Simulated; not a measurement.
# CrAgO2 (R-3m): single point with PBE

Aim: the single point of CrAgO2 with PBE.

Everything below comes from runs of the program. Logs are shortened: lines on timing, memory, paths and dates and some standing lists are left out, and cuts for length are marked.

### Step 1. Starting point

It takes space group R-3m (No. 166, trigonal). Conventional cell: a = 2.985 Å, b = 2.985 Å, c = 18.510 Å, α = 90.00°, β = 90.00°, γ = 120.00°. Ag (site symmetry -3m) has 2 O at 2.07 Å as nearest neighbours. Cr (site symmetry -3m) has 6 O at 2.00 Å as nearest neighbours. Around O (site symmetry 3m) lie 3 Cr at 2.00 Å and 1 Ag at 2.07 Å.

### Step 2. Single point, PBE, collinear spin, ferromagnetic start

input.yaml reads:

```yaml
crystal:
  lattice:
    - [1.4925, 0.8616952768, 6.17]
    - [-1.4925, 0.8616952768, 6.17]
    - [0.0, -1.7233905535, 6.17]
  atoms:
    - { symbol: Ag, position: [0.0, 0.0, 0.0] }
    - { symbol: Cr, position: [0.5, 0.5, 0.5], spin: 4.5 }
    - { symbol: O, position: [0.8881, 0.8881, 0.8881] }
    - { symbol: O, position: [0.1119, 0.1119, 0.1119] }
hamiltonian:
  xc: pbe
  pseudopotentials: { kind: paw }
magnetization:
  spin_polarized: true
kpoints:
  mp_grid: { grid: [10, 10, 10] }
scf:
  occupations: { method: fermi_dirac, width: 0.05 }
output:
  forces: true
  stress: true
  eigenvalues: true
```

Potentials or basis: built-in PAW.

On the command line:

```console
$ dft run input.yaml --threads 2 --pin off --max-ram 5120MiB --backend cpu --events-out ev --progress --plain --runs-dir out
```

Standard output:

```text
Warning: RAYON_NUM_THREADS=2 ignored (pool sized by the plan → 2); use --threads N
basis.fft_grid_basis auto: the FFT boxes are laid along the combinations [[1, 0, -1], [0, 1, -1], [0, 0, 1]] of the cell's own vectors, 2.985, 2.985 and 6.406 Å long. The dense box has 20×20×45 points. Along the cell's own vectors, as sized, it would have 45×45×45, 5.06 times as many. Of the 12 symmetry operations that the crystal satisfies within crystal.symmetry.tolerance (time reversal apart; of a slab, those that keep its plane) the dense box along the cell's own vectors carries 12, and the one as laid loses 8 of those. basis.fft_grid_basis: typed keeps the cell's own vectors: state it where this run's energies or levels are differenced outside the engine with another run's, or held beside a run that keeps those vectors.
Engine: dft, aarch64-unknown-linux-gnu
Pseudopotentials: kind: paw
Pseudopotential: Ag, paw, valence charge 19, recommended cutoff 420 eV (normal), Ag.paw
Pseudopotential: Cr, paw, valence charge 14, recommended cutoff 420 eV (normal), Cr.paw
Pseudopotential: O, paw, valence charge 6, recommended cutoff 420 eV (normal), O.paw
Functional definition: PBE
  parameter kappa = 0.804
  parameter beta = 0.06672455060314922
  exchange = pbe_x(kappa = kappa, mu = beta*pi^2/3)
  correlation = pbe_c(beta = beta)
Crystal: 4 atoms, lattice volume = 47.611 Å³
Basis set: ecut = 420 eV, 915 PW (Γ), FFT grids on a1−a3, a2−a3, a3, exchange–correlation on 40×40×90 points (8 copies of the dense FFT grid, shifted against one another)
Bands: 30, of which v1, the nominal top of the filled ones, is band 23 counted from 1 (22 counted from 0)
Symmetry: 12 space group operations
Space group: R-3m (ITA 166), of the structure as read, at distance tolerance 3.6e-5 Å
Magnetic group: BNS 166.97 (UNI 1327), of the structure as read, at distance tolerance 3.6e-5 Å
k-points: 116 of 1000
Non-local potential: Ag, projectors of the file, l = 0: 3, l = 1: 2, l = 2: 2, l = 3: 1
Non-local potential: Cr, projectors of the file, l = 0: 3, l = 1: 2, l = 2: 3, l = 3: 1
Non-local potential: O, projectors of the file, l = 0: 2, l = 1: 2, l = 2: 1
PAW form: soft (Blöchl's): semilocal exchange-correlation on the pseudo side does not see the compensation charge
PAW one-centre angular grid: Ag, 590 points (default); XC on 64 Gauss nodes
PAW one-centre angular grid: Cr, 590 points (default); XC on 64 Gauss nodes
PAW one-centre angular grid: O, 110 points (default); XC on 64 Gauss nodes
Initial density: superposition of atomic densities (chi_scale 0.1, normalization cell, long waves kept (reshape's long-wave potential 0.55 eV rms))
Starting moments: Σ|m| = 4.5 μB on 1 of 4 sites
Initial wavefunctions: pseudopotential atomic-orbital guess
Functional: x = pbe(κ = 0.804, μ = 0.2195149727645171), c = pbe(β = 0.06672455060314922)
SCF iter   1: F=—  HF=-12104.102305 eV  |F-HF|=—  |Δ(HF+E_count)|=         —  Δρ=7.30e-2 (↑7.30e-2 ↓4.22e-2)  dr2=2.30e0  dr2_m=1.12e0  M=2.944 μB ∫|m|=3.086 μB  β_m=0.30  ethr=3.10e-3  ⟨swp⟩=5.3  Hψ=23890  notcnv=0
Mixer restart at iter 1: flushing history
preconditioner: auto → Kerker (q_TF=auto, 2.703 Å⁻¹)  [metal: Δε(μ)=0.055 eV  Ē_g=11.773 eV  σ=0.050 eV  W_gap=0.27  n_scr=16 (ndim 8)  ℏωp=29.0 eV  f_vac=0.000  D(μ)=0.72/eV (n_scr^D=2)]
spin=Collinear: Kerker preconditioning applied to the charge; magnetization (m = ρ↑ − ρ↓) channel mixes plain (no charge-response kernel on spin).
SCF iter   2: F=—  HF=-12103.780999 eV  |F-HF|=—  |Δ(HF+E_count)|=   3.21e-1  Δρ=4.78e-2 (↑4.78e-2 ↓2.75e-2)  dr2=1.18e0  dr2_m=4.71e-1  M=2.980 μB ∫|m|=3.114 μB  β_m=0.57  ethr=3.10e-3  ⟨swp⟩=2.0  Hψ=10130  notcnv=0  defer=341
SCF iter   3: F=—  HF=-12103.566007 eV  |F-HF|=—  |Δ(HF+E_count)|=   2.15e-1  Δρ=8.43e-3 (↑8.43e-3 ↓5.56e-3)  dr2=2.66e-1  dr2_m=6.18e-3  M=2.999 μB ∫|m|=3.091 μB  β_m=0.68  ethr=2.62e-3  ⟨swp⟩=2.0  Hψ=8674  notcnv=0  defer=351
SCF iter   4: F=—  HF=-12103.522385 eV  |F-HF|=—  |Δ(HF+E_count)|=   4.36e-2  Δρ=4.07e-3 (↑4.07e-3 ↓3.50e-3)  dr2=7.66e-2  dr2_m=1.90e-3  M=3.000 μB ∫|m|=3.071 μB  β_m=0.84  ethr=5.91e-4  ⟨swp⟩=2.0  Hψ=10128  notcnv=0  defer=409
SCF iter   5: F=—  HF=-12103.514991 eV  |F-HF|=—  |Δ(HF+E_count)|=   7.39e-3  Δρ=3.26e-3 (↑3.26e-3 ↓2.07e-3)  dr2=1.15e-2  dr2_m=6.51e-4  M=3.000 μB ∫|m|=3.058 μB  β_m=0.76  ethr=1.70e-4  ⟨swp⟩=2.3  Hψ=12131  notcnv=0  defer=409
SCF iter   6: F=—  HF=-12103.512123 eV  |F-HF|=—  |Δ(HF+E_count)|=   2.87e-3  Δρ=8.91e-4 (↑8.91e-4 ↓8.66e-4)  dr2=2.59e-3  dr2_m=4.05e-5  M=3.000 μB ∫|m|=3.059 μB  β_m=0.80  ethr=2.56e-5  ⟨swp⟩=2.7  Hψ=13645  notcnv=0  defer=413
SCF iter   7: F=—  HF=-12103.511641 eV  |F-HF|=—  |Δ(HF+E_count)|=   4.82e-4  Δρ=5.80e-4 (↑5.80e-4 ↓4.11e-4)  dr2=4.28e-4  dr2_m=1.38e-5  M=3.000 μB ∫|m|=3.059 μB  β_m=0.90  ethr=5.75e-6  ⟨swp⟩=2.5  Hψ=11175  notcnv=0  defer=413
SCF iter   8: F=—  HF=-12103.511698 eV  |F-HF|=—  |Δ(HF+E_count)|=   5.71e-5  Δρ=1.33e-4 (↑1.33e-4 ↓9.80e-5)  dr2=2.86e-5  dr2_m=1.24e-6  M=3.000 μB ∫|m|=3.060 μB  β_m=0.89  ethr=9.52e-7  ⟨swp⟩=2.2  Hψ=9963  notcnv=0  defer=416
SCF iter   9: F=—  HF=-12103.512046 eV  |F-HF|=—  |Δ(HF+E_count)|=   3.48e-4  Δρ=5.41e-5 (↑5.41e-5 ↓4.27e-5)  dr2=1.90e-6  dr2_m=3.66e-7  M=3.000 μB ∫|m|=3.060 μB  β_m=0.94  ethr=6.36e-8  ⟨swp⟩=2.3  Hψ=11824  notcnv=0  defer=416
SCF iter  10: F=—  HF=-12103.512047 eV  |F-HF|=—  |Δ(HF+E_count)|=   1.32e-6  Δρ=1.92e-5 (↑1.92e-5 ↓1.28e-5)  dr2=5.51e-7  dr2_m=9.60e-9  M=3.000 μB ∫|m|=3.060 μB  β_m=0.96  ethr=4.22e-9  ⟨swp⟩=2.1  Hψ=11020  notcnv=0  defer=416
SCF iter  11: F=-12103.512047 eV  HF=-12103.512047 eV  |F-HF|=1.27e-8  |Δ(HF+E_count)|=   1.33e-7  Δρ=6.20e-6 (↑6.20e-6 ↓4.92e-6)  dr2=5.36e-8  dr2_m=5.79e-10  M=3.000 μB ∫|m|=3.060 μB  ethr=2.22e-10  ⟨swp⟩=7.6  Hψ=28166  notcnv=0
SCF 1 converged in 11 iterations: F = -12103.512047 eV  dr2 = 5.36e-8
SCF converged after 11 iterations
Magnetization: 3.0000 μB (24.0000 up, 21.0000 down)
Absolute magnetization: 3.0614 μB (∫|ρ↑−ρ↓|, with the PAW one-centre terms)
Spin contamination: 0.0197 ħ² per cell (⟨S²⟩ above its minimum at these occupations)
Per-site moments (μB) at R_I (Å): [(0.015104334888020703, 0.8543984625000001), (2.4010276387337193, 0.8247654129979781), (0.007168665074843114, 0.8247654129979781), (0.007168665074842936, 0.8247654129979783)]
Free energy (F): -12103.512047 eV
Harris-Foulkes:  -12103.512047 eV  (|F-HF|=1.27e-8)
Internal energy: -12103.512030 eV  (E = F + TS)
E sigma→0 (E₀):  -12103.512038 eV
Entropy (-TS):   -0.000017 eV (-0.004 meV/atom)
Fermi energy:    13.400354 eV
--- Per-component energies (eV) ---
  E_band       = -506.977371
  E_kinetic    = 1217.862524
  E_local      = -4609.980515  (includes V_loc(G=0)·N_el)
  E_nonlocal   = 258.426976
  E_hartree    = 1974.212380
  E_xc         = -470.187589
  E_vxc        = -598.785150  (∫ρ·V_xc dr)
  E_paw        = -5414.583465  (= ΣΔE_a)
  E_vpaw       = -722.939411  (= ΣTr[D̂ρ^β])
  E_aug_tail   = 0.005497  (compensation charges beyond the density's cutoff)
  E_ewald      = -5059.267837
  E_smearing   = -0.000017  (= −TS)
  E_closure    = 0.000000  (closes the sum)
  Σ components = -12103.512047   (vs F -12103.512047, Δ=0.00e0)
--- Forces (eV/Å), atoms counted from 1 ---
  atom   1  Ag    -0.00000000     0.00000000     0.00000000
  atom   2  Cr     0.00000000     0.00000000     0.00000000
  atom   3  O      0.00000000    -0.00000000    -0.59586886
  atom   4  O      0.00000000     0.00000000     0.59586886
  max |Σ_I F_I| component: 1.11e-16 eV/Å
--- Stress (GPa, compression-positive) ---
        3.204240       0.000000       0.000000
        0.000000       3.204240       0.000000
        0.000000       0.000000       6.292691
  P = ⅓ Tr σ = 4.2337 GPa (42.337 kbar)
--- Band table (eV; the first three rows and the last of 232) ---
  k-point 0 ↑: bands = ["-78.7956", "-59.9229", "-42.3324", "-42.2246", "-42.2246", "-31.2756", "-31.2015", "-31.2015", "-6.9971", "-5.5221", "4.9527", "7.2405", "7.3269", "7.3269", "8.6315", "8.6315", "9.1543", "9.6132", "9.6132", "10.3743", "10.3743", "11.8533", "11.8533", "12.0043", "14.4661", "15.9106", "15.9106", "18.5913", "20.9457", "23.9798"]
  k-point 1 ↑: bands = ["-78.7949", "-59.9210", "-42.3315", "-42.2327", "-42.2267", "-31.2725", "-31.2186", "-31.2053", "-6.8998", "-5.5330", "5.0734", "7.0588", "7.3892", "7.4223", "8.5665", "8.7474", "9.3148", "9.5733", "9.6080", "9.8577", "10.1466", "11.9935", "12.0657", "12.0878", "14.6090", "15.6309", "15.8586", "19.0506", "21.2254", "24.3841"]
  k-point 2 ↑: bands = ["-78.7931", "-59.9162", "-42.3291", "-42.2537", "-42.2321", "-31.2659", "-31.2618", "-31.2151", "-6.6361", "-5.5641", "5.3912", "6.6306", "7.5492", "7.7527", "8.3730", "8.8713", "9.0515", "9.3151", "9.3267", "9.9387", "9.9440", "12.0862", "12.2841", "12.4410", "14.7650", "15.3051", "15.7555", "20.0397", "21.9440", "25.3115"]
  k-point 115 ↓: bands = ["-78.7842", "-56.9605", "-42.3165", "-42.2143", "-42.2143", "-28.3232", "-28.3205", "-28.3205", "-6.7854", "-5.6593", "6.5840", "7.0768", "7.4739", "8.0296", "8.0296", "8.6539", "8.6539", "8.9092", "8.9092", "11.0537", "11.0537", "14.9283", "14.9283", "15.4103", "15.7345", "17.0897", "17.0897", "17.6930", "21.9226", "24.5799"]
```

Run time: 9.4 s. Hardware: 2 threads of Arm Neoverse V2, shared host; peak memory 0.51 GiB.

What came out:

| Property | Result |
| --- | --- |
| Free energy | -12103.5120 eV |
| Pressure | 4.2 GPa |
| Largest force | 0.596 eV/Å |
| Band gap on the k mesh | 0.62 eV, indirect (least direct gap 0.97 eV) |
| Net moment | 3.00 μB per cell |
| Absolute moment | 3.06 μB per cell |
| Site moments | Ag +0.02; Cr +2.40; O +0.01 μB |

Forces on the atoms (eV/Å):
```
Ag   0.000  0.000  0.000
Cr   0.000  0.000  0.000
O    0.000  0.000 -0.596
O    0.000  0.000  0.596
```

Levels at points of the mesh, in eV from the valence-band top:
Spin up:
```tsv
k point	band 20	band 21	band 22	band 23	band 24	band 25	band 26	band 27	band 28	band 29
(0.00, 0.00, 0.00)	-2.63	-2.63	-1.15	-1.15	-1.00	1.46	2.91	2.91	5.59	7.94
(0.00, 0.00, -0.50)	-2.71	-1.25	-1.18	-0.49	-0.29	2.17	2.56	2.73	5.87	10.04
(0.00, -0.50, -0.50)	-2.96	-2.13	-0.67	-0.49	-0.18	2.30	2.36	2.87	6.55	8.61
(-0.50, -0.50, -0.50)	-1.96	-1.96	-1.17	-1.17	-0.16	2.35	2.77	2.77	4.26	8.30
```
Spin down:
```
              k point  band 18  band 19  band 20  band 21  band 22  band 23  band 24  band 25
   (0.00, 0.00, 0.00)    -3.23    -3.23    -2.62    -2.62     0.62     1.93     1.93     3.05
  (0.00, 0.00, -0.50)    -3.19    -2.95    -2.65    -1.13     1.21     2.62     2.86     3.02
 (0.00, -0.50, -0.50)    -3.67    -3.14    -2.95    -1.49     1.77     2.39     2.87     2.88
(-0.50, -0.50, -0.50)    -4.09    -4.09    -1.95    -1.95     1.93     1.93     2.41     2.73
```

Caveat: the pressure holds a Pulay correction of +0.6 GPa for the finite cutoff; a cell with one magnetic atom can't hold antiferromagnetic order, which such compounds often take. A k mesh can miss the band edges.
